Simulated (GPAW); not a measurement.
MgB2:

```xyz
3
Lattice="3.0850 0.0000 0.0000 -1.5425 2.6717 0.0000 0.0000 0.0000 3.5230" Properties=species:S:1:pos:R:3 pbc="T T T"
Mg    0.0000    0.0000    0.0000
B     1.5425    0.8906    1.7615
B     0.0000    1.7811    1.7615
```

```yaml
Program: GPAW 26.7.0
Task: relaxation of cell and atoms
Functional: LDA
Potentials_or_basis: the program's PAW data sets (release 1.2.1) made for this functional
Cutoff: 800 eV
Basis: pw
k_mesh: 10 × 10 × 8
Occupations: fermi-dirac, width 0.05 eV
Spin: no spin polarisation
```

At the start: pressure -7.6 GPa; volume 9.68 Å³/atom.

Q: Where does the relaxation end?

A: Over 7 steps the energy falls by 11.7 meV/atom and the volume is 9.19 Å³/atom (-5.0 %); space group P6/mmm (No. 191, to 0.05 Å).

The path:
| step | energy change (eV) | largest force (eV/Å) | pressure (GPa) | volume (Å³) |
| --- | --- | --- | --- | --- |
| 1 | 0.0000 | 0.0000 | -7.63 | 29.04 |
| 2 | -0.0082 | 0.0000 | -6.71 | 28.85 |
| 3 | -0.0330 | 0.0000 | 0.24 | 27.57 |
| 4 | -0.0333 | 0.0000 | -0.03 | 27.61 |
| 5 | -0.0341 | 0.0000 | -0.47 | 27.66 |
| 6 | -0.0348 | 0.0000 | -0.57 | 27.64 |
| 7 | -0.0350 | 0.0000 | -0.28 | 27.58 |

Final structure:
```yaml
crystal:
  lattice:
    - [3.04249, 0.00000, 0.00000]
    - [-1.52125, 2.63488, 0.00000]
    - [0.00000, 0.00000, 3.43982]
  atoms:
    - { symbol: Mg, position: [0.00000, 0.00000, 0.00000] }
    - { symbol: B, position: [0.66667, 0.33333, 0.50000] }
    - { symbol: B, position: [0.33333, 0.66667, 0.50000] }
```

Caveat: the real-space grid changes only in steps as the cell moves.

Cost: the LDA cell relaxation behind this (3 atoms in its input) needed 1.8 min on one thread of Intel Xeon Platinum 8488C (Sapphire Rapids). The host was shared with other jobs.
